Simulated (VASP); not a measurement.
A run of VASP 6.6.1:

Contents of INCAR:

```
ALGO = Normal
EDIFF = 1E-6
ENCUT = 550
GGA = RP
ISIF = 2
ISMEAR = 0
LASPH = T
LCHARG = F
LREAL = F
LWAVE = F
NELM = 80
PREC = Accurate
SIGMA = 0.02
```

Contents of KPOINTS:

```
k-points
0
Gamma
  8 8 8
```

The input POSCAR:

```
LiBr
1.0
    0.0000000000      2.7506500000      2.7506500000
    2.7506500000      0.0000000000      2.7506500000
    2.7506500000      2.7506500000      0.0000000000
Br Li
1 1
Direct
    0.5000000000      0.5000000000      0.5000000000
    0.0000000000      0.0000000000      0.0000000000
```

Potentials or basis: VASP PAW PBE potentials, release 64 (Br_GW, Li_GW).

Command:

```console
$ cat potpaw_PBE.64/Br_GW/POTCAR potpaw_PBE.64/Li_GW/POTCAR > POTCAR
$ mpirun -np 1 vasp_std > vasp.out
```

Hardware: 1 thread of Intel(R) Xeon(R) Platinum 8559C (Emerald Rapids) (shared host).

**Question.** How long does it take, and how much memory?

**Answer.** Wall time 8.1 s on 1 thread of Intel(R) Xeon(R) Platinum 8559C (Emerald Rapids), with other jobs on the host, peak memory 0.16 GiB. Counts: scf iterations 11, k points 29.
